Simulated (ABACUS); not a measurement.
Runs of ABACUS 3.10.1 on ScAs. Symmetry: Fm-3m, No. 225, cubic system. Conventional cell: a = 5.464 Å, b = 5.464 Å, c = 5.464 Å, α = 90.00°, β = 90.00°, γ = 90.00°. As (site symmetry m-3m) is surrounded by 6 Sc at 2.73 Å. Sc (site symmetry m-3m) has 6 As at 2.73 Å as nearest neighbours. 

```csv
task,potentials or basis,cell,gap on the mesh (eV),pressure (GPa),V0 of scaled cells (Å³/atom),B0 (GPa)
equation of state,"PseudoDojo NC SR 0.4.1 PBE standard, DZP LCAO (the cutoffs set its grid)",as given,-,-,(b),85
equation of state,"PseudoDojo NC SR 0.4.1 PBE standard, TZDP LCAO (the cutoffs set its grid)",as given,-,-,(a),86
single point,"PseudoDojo NC SR 0.4.1 PBE standard, DZP LCAO (the cutoffs set its grid)",as given,none,1.5,-,-
single point,"PseudoDojo NC SR 0.4.1 PBE standard, TZDP LCAO (the cutoffs set its grid)",as given,none,1.4,-,-
single point,"PseudoDojo NC SR 0.4.1 PBE standard, DZP LCAO (the cutoffs set its grid)","atoms moved at random, drawn with an rms of 0.05 Å",none,1.9,-,-
```

Alike in all rows: level PBE; no spin polarisation; k mesh 8 × 8 × 8; cutoff (eV) 1361; smearing fermi-dirac 0.05 eV.

Fill in the values left out.

(a) 20.71; (b) 20.75.

Caveats: the atomic orbitals were generated for these runs and aren't a published set; the basis of atomic orbitals isn't converged, which shifts pressures, moduli and gaps.

A k mesh can miss the band edges, and the runs leave out spin-orbit coupling on As.

A gap of «none» marks a metal or a gap under the smearing width.

Wall-clock times with 2 atoms in the input: PBE single point (3 runs), 4.9 to 11 s each; PBE equation of state (2 runs), 35 to 67 s each. They ran on 4 MPI ranks of AMD EPYC 9B14 (Zen 4). Launch command: `OMP_NUM_THREADS=1 mpirun -np 4 abacus > log`. Each time covers all that its run computed. The hosts were shared, so the times are rough.
